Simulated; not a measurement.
Debugging a band structure of Ni, space group P6_3/mmc (the Python package of the program (0.2.0)).

`bands.py`
```python
# -*- coding: utf-8 -*-
'''Bands of Ni along a path through the zone.'''

import dft
from ase import Atoms
from ase.data import atomic_numbers
import numpy as np
import spglib

atoms = Atoms(
    ['Ni', 'Ni'],
    scaled_positions=[
        (1 / 3, 2 / 3, 0.25),
        (2 / 3, 1 / 3, 0.75),
    ],
    cell=[
        (2.44802, 0.0, 0.0),
        (-1.22401, 2.12005, 0.0),
        (0.0, 0.0, 4.07281),
    ],
    pbc=True,
)
atoms.set_initial_magnetic_moments([1.5, -1.5])
ni = dft.Crystal.from_ase(atoms)

# vertices of the path, as fractions of the reciprocal vectors
path = [
    ('G', (0.0, 0.0, 0.0)),
    ('M', (0.5, 0.0, 0.0)),
    ('K', (0.33333, 0.33333, 0.0)),
    ('G', (0.0, 0.0, 0.0)),
    ('A', (0.0, 0.0, 0.5)),
    ('L', (0.5, 0.0, 0.5)),
    ('H', (0.33333, 0.33333, 0.5)),
]
job = (
    ni.calculation()
    .occupations(dft.OccupationsMethod.FERMI_DIRAC)
    .functional('PBEsol')
    .basis(34 * dft.Ry)
    .spin(dft.SpinTreatment.COLLINEAR)
    .kpoints(spacing=0.4, center='monkhorst-pack')
    .band_structure([point for _, point in path], intervals=10)
    .scf(extra_bands=8)
)
outcome = job.run(threads=1, pin='off')
r = outcome.report

print('%-22s %14.5f eV' % ('F = E - TS', r['free_energy_ev']))
print('%-22s %14.5f eV' % ('E', r['internal_energy_ev']))
print('%-22s %14.5f eV' % ('Harris-Foulkes', r['harris_foulkes_ev']))
print('%-22s %14.5f eV' % ('Fermi level', r['fermi_energy_ev']))

spg_cell = (outcome.lattice.cell_ang, [s.position_frac for s in outcome.lattice.sites], [atomic_numbers[s.symbol] for s in outcome.lattice.sites])
# the group found depends on the tolerance
for tolerance in (1e-5, 1e-3, 1e-1):
    print(f'symprec {tolerance:g} A: {spglib.get_spacegroup(spg_cell, symprec=tolerance)}')
print('operations used by the run:', r['n_symmetry_ops'])

bands = outcome.band_structure()
fermi = bands.fermi_energy_ev
print(f'zero of the bands: {fermi:.3f} eV, the Fermi level found on the SCF mesh')
for spin, channel in enumerate(bands.channels):
    levels = channel.eigenvalues_ev - fermi
    crossing = [b for b in range(levels.shape[1]) if levels[:, b].min() < 0 < levels[:, b].max()]
    print(f'channel {spin}: bands that cross the Fermi level on this path:', [b + 1 for b in crossing] or 'none')
    shown = crossing or sorted(np.argsort(np.abs(levels).min(axis=0))[:2])
    for k, row in zip(bands.kpoints_frac, levels[:, shown]):
        print(f'{k[0]:7.3f} {k[1]:7.3f} {k[2]:7.3f}  ', ' '.join(f'{e:8.3f}' for e in row))
```

```console
$ python bands.py
Traceback (most recent call last):
  File "bands.py", line 46, in <module>
    outcome = job.run(threads=1, pin='off')
  ...
dft.errors.InputError: .kpoints: center="monkhorst-pack" beside spacing= or density=, whose divisions the engine derives: the centring is half a step where a division is even and none where it is odd, and no deck key says so. Give the divisions (mesh= or length=), or center="gamma", with shift=0.5 for a mesh half a step off Γ  [kpoints.mp_grid.shift]
$ echo $?
1
```
(Library frames cut from the traceback.)

What is wrong, and how is it mended?

The fault: a Monkhorst-Pack centre can't go with a spacing. The change:

```diff
--- before
+++ after
@@ -41,3 +41,3 @@
     .spin(dft.SpinTreatment.COLLINEAR)
-    .kpoints(spacing=0.4, center='monkhorst-pack')
+    .kpoints(mesh=(15, 15, 8))
     .band_structure([point for _, point in path], intervals=10)
```

With that change:

```console
$ python bands.py
RunWarning: the starting moments were not kept: 1 of 2 ended reversed and 1 kept their direction, counting a site from 0.1 of the cell's largest site moment. The largest reversed, site 1 (counted [...]
F = E - TS               -11609.95557 eV
E                        -11609.83899 eV
Harris-Foulkes           -11609.95557 eV
Fermi level                  18.68360 eV
symprec 1e-05 A: P6_3/mmc (194)
symprec 0.001 A: P6_3/mmc (194)
symprec 0.1 A: P6_3/mmc (194)
operations used by the run: 12
zero of the bands: 18.684 eV, the Fermi level found on the SCF mesh
channel 0: bands that cross the Fermi level on this path: [19, 20]
  0.000   0.000   0.000     -0.719   -0.705
  0.050  -0.000   0.000     -0.709    0.062
  0.100  -0.000   0.000     -0.684    0.919
  0.150   0.000   0.000     -0.653    1.856
  0.200  -0.000   0.000     -0.622    2.868
  0.250  -0.000   0.000     -0.597    3.953
  0.300   0.000   0.000     -0.578    5.104
  0.350  -0.000   0.000     -0.565    6.262
  0.400  -0.000   0.000     -0.210    5.303
  0.450  -0.000   0.000      0.592    3.920
  0.500  -0.000   0.000      1.169    3.107
  0.483   0.033   0.000      1.218    3.136
  0.467   0.067   0.000      1.359    3.220
  0.450   0.100   0.000      1.582    3.352
  0.433   0.133   0.000      1.876    3.522
  0.417   0.167   0.000      2.229    3.723
  0.400   0.200   0.000      2.632    3.952
  0.383   0.233   0.000      3.078    4.207
  0.367   0.267   0.000      3.562    4.492
  0.350   0.300   0.000      4.068    4.812
  0.333   0.333   0.000      4.438    5.172
  0.300   0.300   0.000      3.034    6.030
  0.267   0.267   0.000      1.585    6.987
  0.233   0.233   0.000      0.494    7.418
  0.200   0.200   0.000     -0.294    6.317
  0.167   0.167   0.000     -0.655    4.879
  0.133   0.133   0.000     -0.647    3.548
  0.100   0.100   0.000     -0.656    2.322
  0.067   0.067   0.000     -0.680    1.202
  0.033   0.033   0.000     -0.706    0.189
  0.000   0.000   0.000     -0.719   -0.705
  0.000   0.000   0.050     -0.720   -0.720
  0.000   0.000   0.100     -0.726   -0.726
  0.000   0.000   0.150     -0.736   -0.736
  0.000   0.000   0.200     -0.752   -0.752
  0.000   0.000   0.250     -0.775   -0.775
  0.000   0.000   0.300     -0.806   -0.806
  0.000   0.000   0.350     -0.846   -0.846
  0.000   0.000   0.400     -0.895   -0.895
  0.000   0.000   0.450     -0.952   -0.952
  0.000   0.000   0.500     -1.018   -1.018
  0.050  -0.000   0.500     -0.993   -0.993
  0.100  -0.000   0.500     -0.919   -0.919
  0.150   0.000   0.500     -0.805   -0.805
  0.200  -0.000   0.500     -0.658   -0.658
  0.250  -0.000   0.500     -0.484   -0.484
  0.300   0.000   0.500     -0.271   -0.271
  0.350  -0.000   0.500      0.028    0.028
  0.400  -0.000   0.500      0.491    0.491
  0.450  -0.000   0.500      1.062    1.062
  0.500  -0.000   0.500      1.356    1.356
  0.483   0.033   0.500      1.456    1.456
  0.467   0.067   0.500      1.725    1.725
  0.450   0.100   0.500      2.107    2.107
  0.433   0.133   0.500      2.564    2.564
  0.417   0.167   0.500      3.072    3.072
  0.400   0.200   0.500      3.617    3.617
  0.383   0.233   0.500      4.187    4.187
  0.367   0.267   0.500      4.765    4.765
  0.350   0.300   0.500      5.296    5.296
  0.333   0.333   0.500      5.574    5.574
channel 1: bands that cross the Fermi level on this path: [16, 17, 18, 19, 20]
  0.000   0.000   0.000     -0.978   -0.978   -0.733    0.010    0.010
  0.050  -0.000   0.000     -1.154   -1.005   -0.980    0.021    0.491
  0.100  -0.000   0.000     -1.326   -1.078   -1.053    0.047    1.291
  0.150   0.000   0.000     -1.184   -1.155   -1.150    0.081    2.196
  0.200  -0.000   0.000     -1.236   -1.140   -0.921    0.113    3.182
  0.250  -0.000   0.000     -0.961   -0.841   -0.659    0.140    4.242
  0.300   0.000   0.000     -0.605   -0.528   -0.385    0.160    5.368
  0.350  -0.000   0.000     -0.236   -0.149   -0.121    0.174    6.503
  0.400  -0.000   0.000     -0.003    0.106    0.182    0.433    5.572
  0.450  -0.000   0.000      0.145    0.186    0.264    1.152    4.255
  0.500  -0.000   0.000      0.188    0.196    0.320    1.662    3.497
  0.483   0.033   0.000      0.180    0.194    0.299    1.706    3.527
  0.467   0.067   0.000      0.157    0.189    0.239    1.834    3.613
  0.450   0.100   0.000      0.122    0.153    0.177    2.038    3.745
  0.433   0.133   0.000      0.053    0.081    0.157    2.310    3.914
  0.417   0.167   0.000     -0.046    0.037    0.129    2.640    4.110
  0.400   0.200   0.000     -0.131   -0.003    0.092    3.020    4.329
  0.383   0.233   0.000     -0.190   -0.037    0.046    3.443    4.569
  0.367   0.267   0.000     -0.215   -0.062   -0.008    3.905    4.834
  0.350   0.300   0.000     -0.198   -0.077   -0.070    4.389    5.131
  0.333   0.333   0.000     -0.141   -0.141   -0.081    4.740    5.467
  0.300   0.300   0.000     -0.302   -0.066    0.036    3.433    6.278
  0.267   0.267   0.000     -0.487   -0.029    0.161    2.110    7.199
  0.233   0.233   0.000     -0.688    0.014    0.119    1.128    7.625
  0.200   0.200   0.000     -0.897   -0.115    0.053    0.403    6.569
  0.167   0.167   0.000     -1.101   -0.484   -0.166    0.078    5.156
  0.133   0.133   0.000     -1.162   -0.894   -0.630    0.087    3.849
  0.100   0.100   0.000     -1.260   -1.072   -0.999    0.077    2.650
  0.067   0.067   0.000     -1.266   -1.180   -1.011    0.052    1.563
  0.033   0.033   0.000     -1.235   -1.033   -0.973    0.023    0.606
  0.000   0.000   0.000     -0.978   -0.978   -0.733    0.010    0.010
  0.000   0.000   0.050     -0.965   -0.965   -0.813    0.009    0.009
  0.000   0.000   0.100     -1.029   -0.928   -0.928    0.003    0.003
  0.000   0.000   0.150     -1.321   -0.870   -0.870   -0.007   -0.007
  0.000   0.000   0.200     -1.559   -0.798   -0.798   -0.022   -0.022
  0.000   0.000   0.250     -1.599   -0.717   -0.717   -0.045   -0.045
  0.000   0.000   0.300     -1.642   -0.630   -0.630   -0.077   -0.077
  0.000   0.000   0.350     -1.685   -0.542   -0.542   -0.117   -0.117
  0.000   0.000   0.400     -1.727   -0.455   -0.455   -0.167   -0.167
  0.000   0.000   0.450     -1.763   -0.372   -0.372   -0.227   -0.227
  0.000   0.000   0.500     -1.794   -0.296   -0.296   -0.296   -0.296
  0.050  -0.000   0.500     -1.759   -0.301   -0.301   -0.273   -0.273
  0.100  -0.000   0.500     -1.657   -0.315   -0.315   -0.207   -0.207
  0.150   0.000   0.500     -1.500   -0.331   -0.331   -0.103   -0.103
  0.200  -0.000   0.500     -1.310   -0.335   -0.335    0.029    0.029
  0.250  -0.000   0.500     -1.127   -0.303   -0.303    0.182    0.182
  0.300   0.000   0.500     -0.995   -0.207   -0.207    0.359    0.359
  0.350  -0.000   0.500     -0.933   -0.053   -0.053    0.583    0.583
  0.400  -0.000   0.500     -0.895    0.109    0.109    0.908    0.908
  0.450  -0.000   0.500     -0.554    0.227    0.227    1.326    1.326
  0.500  -0.000   0.500     -0.443    0.270    0.270    1.551    1.551
  0.483   0.033   0.500     -0.450    0.235    0.235    1.665    1.665
  0.467   0.067   0.500     -0.486    0.174    0.174    1.958    1.958
  0.450   0.100   0.500     -0.565    0.135    0.135    2.358    2.358
  0.433   0.133   0.500     -0.672    0.120    0.120    2.825    2.825
  0.417   0.167   0.500     -0.788    0.114    0.114    3.337    3.337
  0.400   0.200   0.500     -0.898    0.107    0.108    3.883    3.883
  0.383   0.233   0.500     -0.992    0.098    0.098    4.450    4.450
  0.367   0.267   0.500     -1.059    0.086    0.086    5.021    5.021
  0.350   0.300   0.500     -1.096    0.076    0.076    5.543    5.543
  0.333   0.333   0.500     -1.105    0.071    0.071    5.812    5.812
```
(Warnings from the package without file and line, shortened.)

Reading the output:
- Absolute energies stand on the zero of these potentials, so only differences at equal settings mean something. A total without «per atom» is that of the cell as typed.
- The SCF didn't keep the moments it started from (some shrank, vanished or turned); what is printed is the state reached.
- An absolute Fermi energy rests on an arbitrary zero of the periodic potential and has no direct meaning.
- This isn't the structure that Ni takes at ambient conditions.
- Gaps and levels are Kohn-Sham values on a finite set of k-points.
- Timing: 29 s on 1 thread of Intel(R) Xeon(R) Processor @ 2.30GHz (shared host), peak memory 0.64 GiB.
